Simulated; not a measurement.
Level of theory: DFT PBE, scalar-relativistic, plane waves, PAW. All cells share a 420 eV cutoff and Γ-centred k meshes spaced about 0.3 Å⁻¹ or finer (0.25 for metals, 2π included). Collinear spin where magnetic atoms keep a moment.

Relaxed structures of FeSb, with energies over the first row. Coordination counts Sb atoms around Fe (those within 1.25 times the shortest such distance or 1.15 times the sum of covalent radii).

```tsv
#	form	sites	V (Å³/atom)	coordination	ΔE (meV/atom)	moments
1	P4/nmm	Fe 2c; Sb 2c	19.8	Fe 5	0	ferromagnetic moments up to 2.5 μB
2	CoSn type, P6/mmm	Fe 3f; Sb 2d, 1a	18.5	Fe 6	47	ferromagnetic moments up to 2.2 μB
```

A further structure, relaxed alike (ferromagnetic moments up to 1.4 μB):

```yaml
crystal:
  lattice:
    - [4.02609, 0.00000, 0.00000]
    - [-2.01305, 3.48670, 0.00000]
    - [0.00000, 0.00000, 5.00416]
  atoms:
    - { symbol: Fe, position: [0.00000, 0.00000, 0.00000] }
    - { symbol: Fe, position: [0.00000, 0.00000, 0.50000] }
    - { symbol: Sb, position: [0.33333, 0.66667, 0.25000] }
    - { symbol: Sb, position: [0.66667, 0.33333, 0.75000] }
```

Task: Where does it fall in the ranking, and at what energy?

Result: It is the lowest, 62 meV/atom below row 1, with space group P6_3/mmc (No. 194) and 17.6 Å³/atom; it is of the nickel arsenide type. Counting Sb atoms around Fe, this cell has Fe 6 and row 1 has Fe 5. Fe has 2 Fe at 2.50 Å and 6 Sb at 2.64 Å; Sb is surrounded by 6 Fe at 2.64 Å.

Even the lowest cell shown lies +0.03 eV/atom against the elements' standard structures at this level. No dispersion correction is applied, so the spacing and binding between layers, chains or molecules are poorly described (P4/nmm), and this can change margins and order among such cells. These runs have no spin–orbit coupling, which can matter for Sb. The magnetic state reached may not be the lowest. Cells relaxed within their symmetry can be saddle points. The further cell has the structure into which a cell as deposited in COD relaxes. Some structure types and database cells were kept out of the candidates from the start, so a known form may be missing.

Cost: 5 of the runs behind this (PBE cell relaxation; inputs of 4 to 6 atoms) took 2.6 to 4 min of wall time each (median 3.5 min), on one thread of Arm Neoverse V1. Launch command: `dft run input.yaml --threads 1 --pin off --max-ram 2560MiB --backend cpu --events-out ev --progress --plain --runs-dir out`. The hosts were shared, and the program was a development build.
